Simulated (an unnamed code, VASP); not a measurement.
**Cross-check of WS2 between VASP and the unnamed code**

Wanted: the spread between two codes on one cell, functional and k mesh. The structure shown is the end of the VASP relaxation below.

Main program and level: unnamed code; plane waves, with VASP 6.6.1 beside it; single point at PBE with D3(BJ) and band structure at PBE with D3(BJ).

**1. The starting structure**

The cell holds 3 atoms: 2 S and 1 W. Its edges and angles: a = 3.180 Å, b = 3.180 Å, c = 18.125 Å, α = 90.0°, β = 90.0°, γ = 120.0°. It derives from WS2 (Tungstenite). As first built, before any earlier steps moved the atoms (in the runner's words): kind sheets cut from a layered crystal; sheets 1. Vacuum lies along c.

Structure file:

```xyz
3
Lattice="3.1800 0.0000 0.0000 -1.5900 2.7540 0.0000 0.0000 0.0000 18.1250" Properties=species:S:1:pos:R:3
S     1.5900    0.9180   10.6276
S     1.5900    0.9180    7.4974
W     0.0000    1.8360    9.0625
```

**2. VASP: relaxation, PBE with D3(BJ)**

This run makes the geometry at which the two programs are then compared.

Lines of VASP's logs that name or quote its potential files are left out.

INCAR

```
SYSTEM = WS2
PREC = Normal
ENCUT = 300
EDIFF = 1E-05
NELM = 120
ISMEAR = 0
SIGMA = 0.05
LREAL = .FALSE.
ALGO = Fast
GGA = PE
IVDW = 12
NBANDS = 15
LASPH = .TRUE.
LORBIT = 11
LWAVE = .FALSE.
LCHARG = .FALSE.
KPAR = 2
IBRION = 2
NSW = 40
ISIF = 2
EDIFFG = -0.03
POTIM = 0.4
MAXMIX = 40
IDIPOL = 3
LDIPOL = .TRUE.
DIPOL = 0.5 0.5 0.5
```

POSCAR

```
WS2
1.0
    3.1800000000      0.0000000000      0.0000000000
   -1.5900000000      2.7539607840      0.0000000000
    0.0000000000      0.0000000000     18.1250000000
S W
2 1
Direct
    0.6666666670      0.3333333330      0.5862068970
    0.6666666670      0.3333333330      0.4137931030
    0.3333333330      0.6666666670      0.5000000000
```

KPOINTS

```
Automatic mesh
0
Gamma
9 9 1
0 0 0
```

PAW data sets: S and W (PBE family, release 64).

Run with:

```
mpirun -np 2 vasp_std
```

Numbers of over 12 decimals in the logs are rounded to 6 here.

Output:

```text
[banner, memory and clock lines left out]
running    2 mpi-ranks, on    1 nodes
 distrk:  each k-point on    1 cores,    2 groups
 distr:  one band on    1 cores,    1 groups

 POSCAR found type information on POSCAR S W
 POSCAR found :  2 types and       3 ions
 LDA part: xc-table for (Slater+PW92), standard interpolation
 POSCAR, INCAR and KPOINTS ok, starting setup
 FFT: planning ... GRIDC
 FFT: planning ... GRID_SOFT
 FFT: planning ... GRID
 WAVECAR not read
 entering main loop
       N       E                     dE             d eps       ncg     rms          rms(c)
DAV:   1     0.990258500525E+02    0.99026E+02   -0.49503E+03   360   0.595E+02
DAV:   2    -0.151010607396E+02   -0.11413E+03   -0.10701E+03   558   0.159E+02
DAV:   3    -0.249967598246E+02   -0.98957E+01   -0.98063E+01   508   0.563E+01
DAV:   4    -0.251711233601E+02   -0.17436E+00   -0.17382E+00   467   0.888E+00
DAV:   5    -0.251749139020E+02   -0.37905E-02   -0.37901E-02   514   0.123E+00    0.296E+01
RMM:   6    -0.238740929545E+02    0.13008E+01   -0.30114E+00   360   0.899E+00    0.121E+01
RMM:   7    -0.237047250307E+02    0.16937E+00   -0.81976E-01   360   0.569E+00    0.701E+00
RMM:   8    -0.237154435416E+02   -0.10719E-01   -0.40834E-01   360   0.369E+00    0.173E+00
RMM:   9    -0.237042097291E+02    0.11234E-01   -0.59028E-02   362   0.213E+00    0.125E+00
RMM:  10    -0.237032300377E+02    0.97969E-03   -0.14109E-02   360   0.694E-01    0.107E+00
RMM:  11    -0.237033449547E+02   -0.11492E-03   -0.28023E-03   368   0.340E-01    0.420E-01
RMM:  12    -0.237033527236E+02   -0.77689E-05   -0.66360E-04   367   0.156E-01    0.333E-01
RMM:  13    -0.237033492392E+02    0.34844E-05   -0.23100E-04   362   0.914E-02    0.113E-01
RMM:  14    -0.237034432790E+02   -0.94040E-04   -0.76722E-05   348   0.547E-02    0.368E-02
RMM:  15    -0.237035214057E+02   -0.78127E-04   -0.56341E-05   318   0.412E-02    0.538E-02
RMM:  16    -0.237035304379E+02   -0.90322E-05   -0.97198E-06   261   0.185E-02
   1 F= -.24625233E+02 E0= -.24625233E+02  d E =-.246252E+02
 curvature:   0.00 expect dE= 0.000E+00 dE for cont linesearch  0.000E+00
 trial: gam= 0.00000 g(F)=  0.360E-03 g(S)=  0.000E+00 ort = 0.000E+00 (trialstep = 0.100E+01)
 search vector abs. value=  0.360E-03
 bond charge predicted
       N       E                     dE             d eps       ncg     rms          rms(c)
DAV:   1    -0.237042507086E+02   -0.72930E-03   -0.14431E-02   493   0.654E-01    0.114E-01
RMM:   2    -0.237042824447E+02   -0.31736E-04   -0.55826E-04   359   0.179E-01    0.427E-02
RMM:   3    -0.237043001516E+02   -0.17707E-04   -0.82848E-05   325   0.637E-02    0.561E-02
RMM:   4    -0.237043154187E+02   -0.15267E-04   -0.48887E-05   333   0.432E-02    0.411E-02
RMM:   5    -0.237043344609E+02   -0.19042E-04   -0.11086E-05   230   0.228E-02    0.113E-02
RMM:   6    -0.237043379225E+02   -0.34616E-05   -0.61917E-06   216   0.152E-02
   2 F= -.24625518E+02 E0= -.24625518E+02  d E =-.285588E-03
 trial-energy change:   -0.000286  1 .order   -0.000207   -0.000360   -0.000054
 step:   1.0671(harm=  1.1770)  dis= 0.00281  next Energy=   -24.625520 (dE=-0.287E-03)
 reached required accuracy - stopping structural energy minimisation
```

Parts of OUTCAR (step 2):

```text
ion  position               nearest neighbor table
   1  0.667  0.333  0.586-   3 2.41   3 2.41   3 2.41
   2  0.667  0.333  0.414-   3 2.41   3 2.41   3 2.41
   3  0.333  0.667  0.500-   1 2.41   2 2.41   1 2.41   2 2.41   1 2.41   2 2.41

  LATTYP: Found a hexagonal cell.
 ALAT       =     3.1800000000
 C/A-ratio  =     5.6996855346

 Subroutine GETGRP returns: Found 12 space group operations
 (whereof 12 operations were pure point group operations)

The static configuration has the point symmetry D_3h.

 Found     12 irreducible k-points:

   k-points           NKPTS =     12   k-points in BZ     NKDIM =     12   number of bands    NBANDS=     15

   dimension x,y,z NGX =    14 NGY =   14 NGZ =   80
   dimension x,y,z NGXF=    28 NGYF=   28 NGZF=  160

   ENCUT  =  300.0 eV  22.05 Ry    4.70 a.u.   4.49  4.49 25.60*2*pi/ulx,y,z

   NELECT =      18.0000    total number of electrons

 k-points in reciprocal lattice and weights: Automatic mesh
   0.00000000  0.00000000  0.00000000       0.012
   0.11111111 -0.00000000  0.00000000       0.074
   0.22222222  0.00000000  0.00000000       0.074
   0.33333333 -0.00000000  0.00000000       0.074
   0.44444444  0.00000000  0.00000000       0.074
   0.11111111  0.11111111  0.00000000       0.074
   0.22222222  0.11111111  0.00000000       0.148
   0.33333333  0.11111111  0.00000000       0.148
   0.44444444  0.11111111  0.00000000       0.074
   0.22222222  0.22222222  0.00000000       0.074
   0.33333333  0.22222222  0.00000000       0.148
   0.33333333  0.33333333  0.00000000       0.025

 Edisp (eV)   -0.92170

 dipolmoment           0.000000      0.000000     -0.000000 electrons x Angstroem

 average (electrostatic) potential at core
       1 -93.3205       2 -93.3205       3 -47.6069

 E-fermi :  -1.6338

 k-point     1 :       0.0000    0.0000    0.0000
  band No.  band energies     occupation
    ...
      5      -4.7252      2.00000
      6      -3.9526      2.00000
      7      -3.4813      2.00000
      8      -3.4813      2.00000
      9      -1.9089      2.00000
     10       1.0403      0.00000
     11       1.0403      0.00000
     12       1.1999      0.00000
     13       1.1999      0.00000
     14       3.1443      0.00000
    ...

 k-point     2 :       0.1111   -0.0000    0.0000
  band No.  band energies     occupation
    ...
      5      -4.5714      2.00000
      6      -4.5282      2.00000
      7      -3.7847      2.00000
      8      -3.2250      2.00000
      9      -2.0257      2.00000
     10       0.7679      0.00000
     11       0.9086      0.00000
     12       1.0269      0.00000
     13       1.3981      0.00000
     14       3.5549      0.00000
    ...

 k-point     3 :       0.2222    0.0000    0.0000
  band No.  band energies     occupation
    ...
      5      -5.4773      2.00000
      6      -4.3947      2.00000
      7      -4.0234      2.00000
      8      -3.4067      2.00000
      9      -2.5506      2.00000
     10       0.4411      0.00000
     11       0.7375      0.00000
     12       1.1644      0.00000
     13       2.0885      0.00000
     14       4.2608      0.00000
    ...

 Edisp (eV)   -0.92118

  Total      -0.98061    -0.98061    -0.17763     0.00000     0.00000     0.00000
  in kB      -9.89791    -9.89791    -1.79297     0.00000     0.00000     0.00000
  external pressure =       -7.20 kB  Pullay stress =        0.00 kB

  energy-cutoff  :      300.00
  volume of cell :      158.73
      direct lattice vectors                 reciprocal lattice vectors
     3.180000000  0.000000000  0.000000000     0.314465409  0.181556688  0.000000000
    -1.590000000  2.753960784  0.000000000     0.000000000  0.363113377  0.000000000
     0.000000000  0.000000000 18.125000000     0.000000000  0.000000000  0.055172414

 POSITION                                       TOTAL-FORCE (eV/Angst)
 -----------------------------------------------------------------------------------
      1.59000      0.91799     10.62764         0.000000     -0.000000      0.010277
      1.59000      0.91799      7.49736        -0.000000      0.000000     -0.010277
     -0.00000      1.83597      9.06250         0.000000      0.000000      0.000000
 -----------------------------------------------------------------------------------
    total drift:                               -0.000006      0.000004     -0.000000

  FREE ENERGIE OF THE ION-ELECTRON SYSTEM (eV)
  ---------------------------------------------------
  free  energy   TOTEN  =       -24.6255183511 eV

  energy  without entropy=      -24.6255183511  energy(sigma->0) =      -24.62551835

 reached required accuracy - stopping structural energy minimisation

 vacuum level on the upper side and lower side of the slab         3.583         3.583

 total charge
# of ion       s       p       d       tot
------------------------------------------
    1        1.359   2.365   0.000   3.723
    2        1.359   2.365   0.000   3.723
    3        0.563   0.707   4.302   5.573
--------------------------------------------------
tot          3.280   5.437   4.302  13.020

[... 3 further parts left out ...]
```

**3. The unnamed code: single point, PBE with D3(BJ)**

The unnamed code runs on its default PAW (the set named soft_2) files.

The same cell, functional, mesh and smearing now go to the unnamed code, which takes its cutoff from its data sets.

input.yaml

```yaml
crystal:
  lattice:
    - [3.18, 0.0, 0.0]
    - [-1.59, 2.75396078, 0.0]
    - [0.0, 0.0, 18.125]
  atoms:
    - { symbol: S, position: [0.66666667, 0.33333333, 0.58635239] }
    - { symbol: S, position: [0.66666667, 0.33333333, 0.41364761] }
    - { symbol: W, position: [0.33333333, 0.66666667, 0.5] }
hamiltonian:
  xc: pbe
  pseudopotentials: { kind: paw }
  dispersion: d3bj
kpoints:
  mp_grid: { grid: [9, 9, 1] }
scf:
  occupations: { method: gaussian, width: 0.05 }
  n_extra_bands: 4
efield:
  axis: 3
  dipole_correction: true
  ramp_width: 0.04
output:
  forces: true
  eigenvalues: true
```

Run with:

```
dft run input.yaml --threads 2 --pin off --max-ram 4608MiB --backend cpu --events-out ev --progress --plain --runs-dir out
```

Output:

```text
scf.n_extra_bands = 4 over 13 filled bands (N_el = 26.0): the run solves 17 bands
Engine: dft, aarch64-unknown-linux-gnu
Pseudopotentials: kind: paw
Pseudopotential: S, paw, valence charge 6, recommended cutoff 420 eV (normal), S.paw
Pseudopotential: W, paw, valence charge 14, recommended cutoff 420 eV (normal), W.paw
Functional definition: PBE
  parameter kappa = 0.804
  parameter beta = 0.066725
  exchange = pbe_x(kappa = kappa, mu = beta*pi^2/3)
  correlation = pbe_c(beta = beta)
Crystal: 3 atoms, lattice volume = 158.731 Å³
Basis set: ecut = 420 eV, 3085 PW (Γ), exchange–correlation on 48×48×250 points (8 copies of the dense FFT grid, shifted against one another)
Bands: 17, of which v1, the nominal top of the filled ones, is band 13 counted from 1 (12 counted from 0)
Symmetry: 6 space group operations
k-points: 12 of 81 (time reversal used)
Non-local potential: S, projectors of the file, l = 0: 2, l = 1: 2, l = 2: 2
Non-local potential: W, projectors of the file, l = 0: 3, l = 1: 2, l = 2: 2, l = 3: 1
PAW form: soft (Blöchl's): semilocal exchange-correlation on the pseudo side does not see the compensation charge
PAW one-centre angular grid: S, 110 points (default); XC on 64 Gauss nodes
PAW one-centre angular grid: W, 590 points (default); XC on 64 Gauss nodes
Initial density: superposition of atomic densities (neutral atoms: chi_scale 0, normalization atom), corrected by the library's trained network
Initial wavefunctions: pseudopotential atomic-orbital guess
Functional: x = pbe(κ = 0.804, μ = 0.219515), c = pbe(β = 0.066725)
SCF iter   1: F=—  HF=-12192.351379 eV  |F-HF|=—  |Δ(HF+E_count)|=         —  Δρ=3.34e-3  dr2=2.22e-2  ethr=1.77e-3  p=-0.000 e·Å  D=-2.73e-14 V/Å  ΔV_dip=0.00 eV  dr2_dipole=7.15e-9  V_vac-E_F(+/−)=5.13/5.13 eV  ⟨swp⟩=9.2  Hψ=1428  notcnv=0
efield: sawtooth ramp at fractional position 0.9800 (placed from the atoms, in the widest stretch of the axis that holds none; the zero of the levels goes with the place), width 0.0400; the density the first Hamiltonian is built on has a dipole p = -0.000 e·Å; the dipole correction subtracts the counter field D = -2.73e-14 V/Å, which shifts the + side's vacuum level by +0.00 eV against the − side's; the planar-averaged density in the ramp window peaks in size at 5.1e-5 e/Å³
preconditioner: auto → none  [insulator: Δε(μ)=1.800 eV  Ē_g=8.707 eV  σ=0.050 eV  W_gap=1.00  n_scr=10 (ndim 8)  ℏωp=12.5 eV  f_vac=0.632  D(μ)=0.00/eV (n_scr^D=0)  ε∞_Penn≈3.1]
SCF iter   2: F=—  HF=-12192.363391 eV  |F-HF|=—  |Δ(HF+E_count)|=   1.20e-2  Δρ=3.53e-3  dr2=6.54e-2  ethr=8.52e-5  p=0.000 e·Å  D=6.38e-5 V/Å  ΔV_dip=-0.00 eV  dr2_dipole=2.12e-7  V_vac-E_F(+/−)=4.68/4.68 eV  ⟨swp⟩=3.9  Hψ=599  notcnv=0
SCF iter   3: F=—  HF=-12192.354353 eV  |F-HF|=—  |Δ(HF+E_count)|=   9.04e-3  Δρ=1.26e-3  dr2=1.79e-3  ethr=8.52e-5  p=-0.000 e·Å  D=-7.06e-5 V/Å  ΔV_dip=0.00 eV  dr2_dipole=2.27e-7  V_vac-E_F(+/−)=4.92/4.91 eV  ⟨swp⟩=2.6  Hψ=342  notcnv=0
SCF iter   4: F=—  HF=-12192.356170 eV  |F-HF|=—  |Δ(HF+E_count)|=   1.82e-3  Δρ=2.17e-4  dr2=5.94e-5  ethr=6.87e-6  p=0.000 e·Å  D=5.27e-4 V/Å  ΔV_dip=-0.01 eV  dr2_dipole=1.27e-5  V_vac-E_F(+/−)=4.82/4.83 eV  ⟨swp⟩=2.0  Hψ=288  notcnv=0
SCF iter   5: F=—  HF=-12192.356236 eV  |F-HF|=—  |Δ(HF+E_count)|=   6.62e-5  Δρ=2.59e-4  dr2=1.14e-3  ethr=2.28e-7  p=-0.002 e·Å  D=-2.73e-3 V/Å  ΔV_dip=0.05 eV  dr2_dipole=3.50e-4  V_vac-E_F(+/−)=4.84/4.79 eV  ⟨swp⟩=3.5  Hψ=447  notcnv=0
SCF iter   6: F=—  HF=-12192.356099 eV  |F-HF|=—  |Δ(HF+E_count)|=   1.37e-4  Δρ=2.17e-5  dr2=2.53e-6  ethr=2.28e-7  p=-0.000 e·Å  D=-1.09e-4 V/Å  ΔV_dip=0.00 eV  dr2_dipole=5.07e-7  V_vac-E_F(+/−)=4.81/4.81 eV  ⟨swp⟩=2.8  Hψ=321  notcnv=0
SCF iter   7: F=-12192.356099 eV  HF=-12192.356099 eV  |F-HF|=8.22e-8  |Δ(HF+E_count)|=   2.09e-7  Δρ=7.11e-6  dr2=5.87e-8  ethr=3.85e-10  p=-0.000 e·Å  D=-5.76e-6 V/Å  ΔV_dip=0.00 eV  dr2_dipole=7.65e-10  V_vac-E_F(+/−)=4.81/4.81 eV  ⟨swp⟩=7.7  Hψ=1403  notcnv=0
SCF 1 converged in 7 iterations: F = -12192.356099 eV  dr2 = 5.87e-8
  greatest PAW one-centre occupation: 1.000 electrons in one spin orbital (limit 2), on the W atom at site 2 (counted from 0), in its partial waves of l = 0
SCF converged after 7 iterations
Free energy (F): -12192.356099 eV
Harris-Foulkes:  -12192.356099 eV  (|F-HF|=8.22e-8)
Internal energy: -12192.356099 eV  (E = F + TS)
E sigma→0 (E₀):  -12192.356099 eV
Fermi energy:    0.824394 eV
Dipole field:    D = 0.000036 V/Å  (p = 0.000032 e·Å, saw-weighted, corrected)
Work function:   Φ+ = 4.8128 eV   Φ− = 4.8135 eV
Levels:          The Fermi level and band energies are counted from a zero that moves with the ramp; work functions are not
--- Per-component energies (eV) ---
  E_band       = -476.109066
  E_kinetic    = 665.782032
  E_local      = -13705.173002  (includes V_loc(G=0)·N_el)
  E_nonlocal   = 57.278959
  E_hartree    = 6527.877641
  E_xc         = -461.911340
  E_vxc        = -414.679184  (∫ρ·V_xc dr)
  E_paw        = -9763.106755  (= ΣΔE_a)
  E_vpaw       = -135.069313  (= ΣTr[D̂ρ^β])
  E_aug_tail   = -0.000060  (compensation charges beyond the density's cutoff)
  E_efield     = 0.000000  (sawtooth field / dipole correction)
  E_vefield    = 0.000000  (∫n·V_field dr)
  E_ewald      = 4487.817711
  E_disp       = -0.921284  (pairwise vdW)
  E_smearing   = -0.000000  (= −TS)
  E_closure    = 0.000000  (closes the sum)
  Σ components = -12192.356099   (vs F -12192.356099, Δ=0.00e0)
--- Forces (eV/Å), atoms counted from 1 ---
  atom   1  S      0.00000000     0.00000000     0.07240480
  atom   2  S     -0.00000000     0.00000000    -0.07241064
  atom   3  W      0.00000000     0.00000000    -0.00003494
  max |Σ_I F_I| component: 4.08e-5 eV/Å
--- Band table (eV; the first three rows and the last of 12) ---
  k-point 0: bands = [... 9 lower, -2.1817, -1.7146, -1.7146, -0.1139, 2.8146, 2.8146, 2.9798, 2.9798]
  k-point 1: bands = [... 9 lower, -2.7588, -2.0181, -1.4514, -0.2308, 2.5473, 2.6853, 2.8076, 3.1767]
  k-point 2: bands = [... 9 lower, -2.6283, -2.2546, -1.6255, -0.7613, 2.2234, 2.5232, 2.9415, 3.8770]
  k-point 11: bands = [... 9 lower, -3.9718, -3.3202, -2.4421, -0.0856, 1.7344, 3.2830, 3.9771, 5.4757]
```

Run time: 2.5 s. Hardware: 2 threads of Arm Neoverse V2, shared host; peak memory 0.35 GiB; 4.5 s of CPU time.

**4. Side by side**

Known differences besides the potentials themselves: the data sets hold 26 valence electrons in the unnamed code (default PAW (the set named soft_2) files) and 18 in VASP; the cutoff is 420 eV in the unnamed code and 300 eV in VASP (PREC = Normal). Total energies have different zeros and are not compared.

Both answers:

| quantity | unnamed code | VASP | difference |
| --- | --- | --- | --- |
| gap on the k mesh (eV) | 1.820 | 1.812 | +0.008 |

At this near-relaxed geometry the largest component of a force difference is 62 meV/Å. A gap on the mesh is an upper bound, since the band edges may lie between its points; neither run holds spin-orbit coupling, which can move the band edges of a compound of W.

**5. Other set-ups**

Further runs change the set-up of one program: the unnamed code's method, potentials or start, or VASP's data sets, cutoff or form of LDA. The table gives the unnamed code less VASP for each quantity, since a change that brings one quantity closer may part another.

| run | r.m.s. force difference (meV/Å) | gap on the k mesh (eV) |
| --- | --- | --- |
| as above | 29 | 0.0078 |
| unnamed code's larger PAW set (cutoff 880 eV) | 33 | 0.0085 |
| norm-conserving potentials (cutoff 1007 eV) | 32 | 0.0073 |

Wall times of the further runs, in the table's order: the unnamed code 12 s and the unnamed code 11 s, on 2 threads of Arm Neoverse V2, shared host.

(Continued in part 2 of 2.)

[Lines on the potential files, build, host, timing and source positions are cut from VASP's logs without a mark.]

[Logs are printed without paths, hosts, clocks, repeated set-up lines and the standing remarks that a program may print on its own settings, such as how far it seeks lower states.]

[Hosts, paths, dates, database ids (printed as entryN), source tags and the programs' standing remarks are cut or masked in the printed files.]
